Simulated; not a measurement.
**Fe (Im-3m): majority and minority states**

```
CELL_PARAMETERS angstrom
-1.44300 1.44300 1.44300
1.44300 -1.44300 1.44300
1.44300 1.44300 -1.44300
ATOMIC_POSITIONS crystal
Fe 0.00000 0.00000 0.00000
```

The geometry is a structure as deposited in COD (the entry's cell lengths or inner coordinates differ somewhat from later room-temperature determinations), held fixed and not relaxed.

Functional, mesh and filling: r²SCAN, 14×14×14 k mesh, Fermi–Dirac smearing of 0.05 eV. LAPW is all-electron LAPW. Site moments are integrated in spheres about the atoms. Start moments (μB): Fe 2.8.

Density of states, smoothed by a Gaussian of 0.15 eV:

```
E − E_F (eV)  majority (states/eV/cell)  minority (states/eV/cell)
       -7.00                       0.05                       0.06
       -6.70                       0.06                       0.06
       -6.40                       0.07                       0.07
       -6.10                       0.09                       0.07
       -5.80                       0.11                       0.08
       -5.50                       0.20                       0.09
       -5.20                       0.52                       0.10
       -4.90                       0.82                       0.11
       -4.60                       1.02                       0.12
       -4.30                       0.70                       0.14
       -4.00                       1.26                       0.17
       -3.70                       1.23                       0.21
       -3.40                       1.23                       0.28
       -3.10                       1.32                       0.31
       -2.80                       0.63                       0.32
       -2.50                       0.69                       0.43
       -2.20                       1.51                       0.43
       -1.90                       2.39                       0.30
       -1.60                       1.46                       0.44
       -1.30                       0.90                       0.96
       -1.00                       0.81                       1.16
       -0.70                       0.34                       1.15
       -0.40                       0.14                       0.99
       -0.10                       0.13                       0.70
        0.20                       0.13                       0.52
        0.50                       0.13                       0.22
        0.80                       0.14                       0.18
        1.10                       0.14                       0.27
        1.40                       0.14                       0.46
        1.70                       0.13                       0.70
        2.00                       0.13                       0.95
        2.30                       0.12                       1.20
        2.60                       0.12                       1.49
        2.90                       0.12                       1.99
        3.20                       0.11                       0.75
        3.50                       0.10                       0.32
        3.80                       0.10                       0.26
        4.10                       0.09                       0.23
        4.40                       0.09                       0.20
```

Problem. What spin moment does the cell carry?

Solution. 2.69 μB. Site moments (μB): Fe 2.83.

Problem. How large is the spin polarisation of the states at the Fermi level?

Solution. (N↑ − N↓)/(N↑ + N↓) = -67 %, from 0.13 and 0.64 states/eV; these are averaged over the run's smearing, not the smoothing of the table, and they move with the mesh.

Löwdin populations of d and f shells (filled inner shells left out):

| shell | up | down |
| --- | --- | --- |
| Fe 3d | 4.85 | 1.91 |

The runs typed with the search for lower states off end where their start leads. r²SCAN is known to give itinerant transition metals moments and polarisation energies that are too large. These are results for the start and cell typed. The real compound can order otherwise, in a larger cell, or not at all, since semilocal functionals at zero temperature often overstate magnetism.

Time and hardware: the run behind this took 31 s on one thread of Arm Neoverse V1, with a peak memory of 0.4 GiB. Launch command: `dft run input.yaml --threads 1 --pin off --max-ram 3072MiB --backend cpu --events-out ev --progress --plain --runs-dir out`. The host was shared, so the time is rough. The program was a development build.
